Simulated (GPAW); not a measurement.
# ZnS (Wurtzite-2H) (P6_3mc) in GPAW: notebook, part 2 of 2

GPAW 26.7.0. The steps go on from the part before.

### 4 Relaxation of cell and atoms, PBEsol, target pressure 20 GPa, at which the enthalpy is minimised

Contents of run.py:

```python
from ase import Atoms
from ase.filters import FrechetCellFilter
from ase.io import write
from ase.optimize import BFGS
from ase.units import GPa
from gpaw import GPAW, PW, setup_paths

setup_paths.insert(0, '.')

atoms = Atoms(['Zn', 'Zn', 'S', 'S'],
              cell=[[3.811, 0.0, 0.0],
                    [-1.9055, 3.3004228138, 0.0],
                    [0.0, 0.0, 6.234]],
              scaled_positions=[[0.6666666667, 0.3333333333, 0.5],
                                [0.3333333333, 0.6666666667, 0.0],
                                [0.6666666667, 0.3333333333, 0.885],
                                [0.3333333333, 0.6666666667, 0.385]],
              pbc=True)

calc = GPAW(mode=PW(600),
            xc='PBEsol',
            kpts={'size': (5, 5, 3), 'gamma': True},
            occupations={'name': 'fermi-dirac', 'width': 0.05},
            nbands=31,
            convergence={'density': 1e-05, 'forces': 0.0001},
            maxiter=150,
            txt='gpaw.txt')
atoms.calc = calc
opt = BFGS(FrechetCellFilter(atoms, scalar_pressure=20 * GPa), trajectory='relax.traj', logfile='-')
done = opt.run(fmax=0.02, steps=60)
calc.write('gs.gpw')
write('result.traj', atoms)
print('Converged:', done)
print('Cell:', atoms.cell.cellpar().round(4))
print('Volume:', round(atoms.get_volume(), 4))
print(atoms.get_scaled_positions().round(5))
```

Potentials or basis: PAW data sets generated in the run's folder for this functional, pw.

Started as:

```
gpaw-setup -f PBEsol S Zn
OMP_NUM_THREADS=1 python run.py
```

gpaw.txt:

```text
__  _  _
 | _ |_)|_||  |
 |__||  | ||/\| - 26.7.0

Input parameters:
  mode=PW(ecut=600.0),
  convergence={'density': 1e-05, 'forces': 0.0001},
  kpts=MonkhorstPack(size=(5, 5, 3), gamma=True),
  maxiter=150,
  nbands=31,
  occupations=Occupations(name='fermi-dirac', width=0.05),
  xc=XC(name='PBEsol')

Diagonalizing LCAO Hamiltonian
Converting LCAO to pw mode

            S

            Zn
        S

        Zn

Atoms  # Å, Bohr magnetons
|   | symbol |         x |        y |        z |    initial magnetic moments |
|---|--------|-----------|----------|----------|-----------------------------|
| 0 |     Zn |  1.905500 | 1.100141 | 3.117000 | ( 0.0000,  0.0000,  0.0000) |
| 1 |     Zn | -0.000000 | 2.200282 | 0.000000 | ( 0.0000,  0.0000,  0.0000) |
| 2 |      S |  1.905500 | 1.100141 | 5.517090 | ( 0.0000,  0.0000,  0.0000) |
| 3 |      S | -0.000000 | 2.200282 | 2.400090 | ( 0.0000,  0.0000,  0.0000) |

Unit cell  # Å
| periodic |         x |        y |        z |  lengths |     angles |
|----------|-----------|----------|----------|----------|------------|
|      yes |  3.811000 | 0.000000 | 0.000000 | 3.811000 |  90.000000 |
|      yes | -1.905500 | 3.300423 | 0.000000 | 3.811000 |  90.000000 |
[... 214 lines left out ...]
| 0.000000 | -0.000000 |  0.016075 |

Forces  # eV/Ang
|       x |       y |        z |
|---------|---------|----------|
| 0.00000 | 0.00000 |  0.31544 |  # Zn   0
| 0.00000 | 0.00000 |  0.31547 |  # Zn   1
| 0.00000 | 0.00000 | -0.31543 |  # S    2
| 0.00000 | 0.00000 | -0.31543 |  # S    3

Interpolating wave functions to new cell
[... 224 lines left out ...]
Gap: 2.234 eV
Transition (v -> c):
  (s=0, k=0, n=17, [0.00, 0.00, 0.00]) -> (s=0, k=0, n=18, [0.00, 0.00, 0.00])
No difference between direct/indirect transitions

Stress tensor  # eV/Ang^3
|         x |         y |        z |
|-----------|-----------|----------|
| -0.009475 |  0.000000 | 0.000000 |
|  0.000000 | -0.009475 | 0.000000 |
|  0.000000 |  0.000000 | 0.002742 |

Forces  # eV/Ang
|        x |        y |        z |
|----------|----------|----------|
|  0.00000 | -0.00000 |  0.30246 |  # Zn   0
| -0.00000 |  0.00000 |  0.30241 |  # Zn   1
| -0.00000 |  0.00000 | -0.30242 |  # S    2
| -0.00000 |  0.00000 | -0.30243 |  # S    3
[... 254 lines left out ...]
Atoms  # Å, Bohr magnetons
|   | symbol |         x |        y |        z |    initial magnetic moments |
|---|--------|-----------|----------|----------|-----------------------------|
| 0 |     Zn |  1.789156 | 1.032970 | 2.940868 | ( 0.0000,  0.0000,  0.0000) |
| 1 |     Zn | -0.000000 | 2.065939 | 0.030805 | ( 0.0000,  0.0000,  0.0000) |
| 2 |      S |  1.789156 | 1.032970 | 5.120002 | ( 0.0000,  0.0000,  0.0000) |
| 3 |      S | -0.000000 | 2.065939 | 2.209941 | ( 0.0000,  0.0000,  0.0000) |

Unit cell  # Å
| periodic |         x |        y |        z |  lengths |     angles |
|----------|-----------|----------|----------|----------|------------|
|      yes |  3.578312 | 0.000000 | 0.000000 | 3.578312 |  90.000000 |
|      yes | -1.789156 | 3.098909 | 0.000000 | 3.578312 |  90.000000 |
|      yes |  0.000000 | 0.000000 | 5.820120 | 5.820120 | 120.000000 |

Number of symmetries: 6
Symmetry operations  # r_c * U_cc + t_c -> r_c
|   | kind |            matrix            |
|---|------|------------------------------|
| 0 |  σ   |  1, 1, 0,  0,-1, 0,  0, 0, 1 |
| 1 |  E   |  1, 0, 0,  0, 1, 0,  0, 0, 1 |
| 2 |  C3  |  0, 1, 0, -1,-1, 0,  0, 0, 1 |
| 3 |  σ   |  0,-1, 0, -1, 0, 0,  0, 0, 1 |
| 4 |  σ   | -1, 0, 0,  1, 1, 0,  0, 0, 1 |
| 5 |  C3  | -1,-1, 0,  1, 0, 0,  0, 0, 1 |
[... 2145 lines left out ...]
Forces  # eV/Ang
|        x |       y |        z |
|----------|---------|----------|
| -0.00000 | 0.00000 |  0.00370 |  # Zn   0
| -0.00000 | 0.00000 |  0.00367 |  # Zn   1
|  0.00000 | 0.00000 | -0.00358 |  # S    2
|  0.00000 | 0.00000 | -0.00366 |  # S    3

# Writing to gs.gpw (mode='')
```

stdout:

```text
Step          Energy          fmax
BFGS:    0       -5.482199        2.762123
BFGS:    1       -5.759399        2.432041
BFGS:    2       -6.541273        0.424953
BFGS:    3       -6.557160        0.229081
BFGS:    4       -6.558377        0.133898
BFGS:    5       -6.559122        0.074976
BFGS:    6       -6.559687        0.057137
BFGS:    7       -6.560134        0.076928
BFGS:    8       -6.560950        0.087776
BFGS:    9       -6.561921        0.069230
BFGS:   10       -6.562535        0.034128
BFGS:   11       -6.562679        0.009375
Converged: True
Cell: [  3.5573   3.5573   5.9001  90.      90.     120.    ]
Volume: 64.6607
[[0.66667 0.33333 0.50716]
 [0.33333 0.66667 0.00716]
 [0.66667 0.33333 0.87784]
 [0.33333 0.66667 0.37784]]
```

Run time: 3.8 min. Hardware: 1 thread of Arm Neoverse V1, shared host; peak memory 0.25 GiB.

Results:

| Quantity | Value |
| --- | --- |
| Free energy | -14.6343 eV |
| Relaxed volume | 16.17 Å³/atom |
| Relaxed cell | a = 3.557 Å, b = 3.557 Å, c = 5.900 Å, α = 90.00°, β = 90.00°, γ = 120.00° |
| Space group after relaxing (to 0.05 Å) | P6_3mc (No. 186) |
| Energy change on relaxing (the enthalpy is what falls) | +159.0 meV/atom |
| Ionic steps | 12 |
| Pressure after relaxing | 20.1 GPa |
| Largest force after relaxing | 0.004 eV/Å |
| Band gap on the k mesh | 2.91 eV, direct |

Forces on the atoms (eV/Å):
```
Zn   0.000  0.000  0.004
Zn   0.000  0.000  0.004
S    0.000  0.000 -0.004
S    0.000  0.000 -0.004
```

Step by step:
```
step  energy change (eV)  largest force (eV/Å)  pressure (GPa)  volume (Å³)
   1              0.0000                0.3155           -1.25        78.41
   2             -0.0083                0.3025            0.87        76.26
   3              0.4570                0.0036           16.42        66.27
   4              0.6567                0.0760           20.48        64.54
   5              0.6288                0.0310           19.94        64.75
   6              0.6218                0.0169           19.81        64.80
   7              0.6261                0.0609           19.90        64.76
   8              0.6333                0.0820           20.05        64.70
   9              0.6440                0.0933           20.26        64.61
  10              0.6495                0.0733           20.35        64.56
  11              0.6439                0.0279           20.22        64.60
  12              0.6359                0.0037           20.06        64.66
```

Final structure:
```
CELL_PARAMETERS angstrom
3.55733 0.00000 0.00000
-1.77867 3.08074 0.00000
0.00000 0.00000 5.90012
ATOMIC_POSITIONS crystal
Zn 0.66667 0.33333 0.50716
Zn 0.33333 0.66667 0.00716
S 0.66667 0.33333 0.87784
S 0.33333 0.66667 0.37784
```

Levels at points of the mesh, in eV from the valence-band top:
| k point | band 14 | band 15 | band 16 | band 17 | band 18 | band 19 | band 20 | band 21 | band 22 | band 23 |
| --- | --- | --- | --- | --- | --- | --- | --- | --- | --- | --- |
| (0.00, 0.00, 0.00) | -1.22 | -1.22 | -0.20 | 0.00 | 0.00 | 2.91 | 3.37 | 5.99 | 5.99 | 6.08 |

Caveat: the real-space grid changes only in steps as the cell moves; the volume moved by over 15 % at a fixed basis, so the end points are rough; an odd mesh through Γ misses points on the zone boundary, where band edges often lie.

### 5 The runs side by side

| cell | target pressure | gap on the mesh (eV) | pressure (GPa) | largest force (eV/Å) |
| --- | --- | --- | --- | --- |
| relaxed to 5 GPa | 5 GPa | 2.39 | 5.0 | 0.02 |
| relaxed to 10 GPa | 10 GPa | 2.59 | 9.9 | 0.01 |
| relaxed to 20 GPa | 20 GPa | 2.91 | 20.1 | - |

Alike in all rows: task relaxation of cell and atoms; level PBEsol; potentials or basis PAW data sets generated in the run's folder for this functional, pw; no spin polarisation; k mesh 5 × 5 × 3; cutoff (eV) 600; smearing fermi-dirac 0.05 eV.

Caveats: the real-space grid changes only in steps as the cell moves; the volume moved by over 15 % at a fixed basis, so the end points are rough (some runs); an odd mesh through Γ misses points on the zone boundary, where band edges often lie (some runs).

Absolute energies hang on the potentials; compare differences alone.
